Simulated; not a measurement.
## ZnO: random displacements

All numbers below come from DFT r2SCAN, scalar-relativistic, plane waves, PAW. The runs took a 500 eV cutoff, a Γ-centred 12×12×6 mesh and Gaussian smearing (0.05 eV). No spin polarisation. Energies are free energies at this smearing, counted from the undisturbed cell; pressure is positive in compression.

Zero of the scan (as given, not relaxed at this level):

```
CELL_PARAMETERS angstrom
3.24940 0.00000 0.00000
-1.62470 2.81406 0.00000
0.00000 0.00000 5.20380
ATOMIC_POSITIONS crystal
Zn 0.33333 0.66667 0.00000
Zn 0.66667 0.33333 0.50000
O 0.33333 0.66667 0.38210
O 0.66667 0.33333 0.88210
```

The atoms are displaced (Å, in the unstrained cell):

| atom | ux | uy | uz |
| --- | --- | --- | --- |
| Zn1 | -0.046 | 0.077 | 0.011 |
| Zn2 | 0.053 | 0.014 | 0.061 |
| O3 | 0.027 | -0.081 | -0.056 |
| O4 | -0.034 | -0.010 | -0.017 |

The cell is not strained.

(1) What are the energy change, the stress and the forces?

Results:

(1) ΔE = 25.9 meV/atom; stress (xx, yy, zz, yz, xz, xy; compression positive) (-2.78, -1.73, 4.02, -2.68, -0.46, 0.54) GPa; gap on the mesh 1.25 eV.
```
atom Fx (eV/Å) Fy Fz
 Zn1       0.08  -0.70   0.00
 Zn2      -0.20  -0.38  -0.85
  O3       0.14   0.45   0.64
  O4      -0.01   0.63   0.21
```

Cost: 1 run of about 1.7 core-minutes, on AMD EPYC 7R43 (Zen 3) (shared hosts).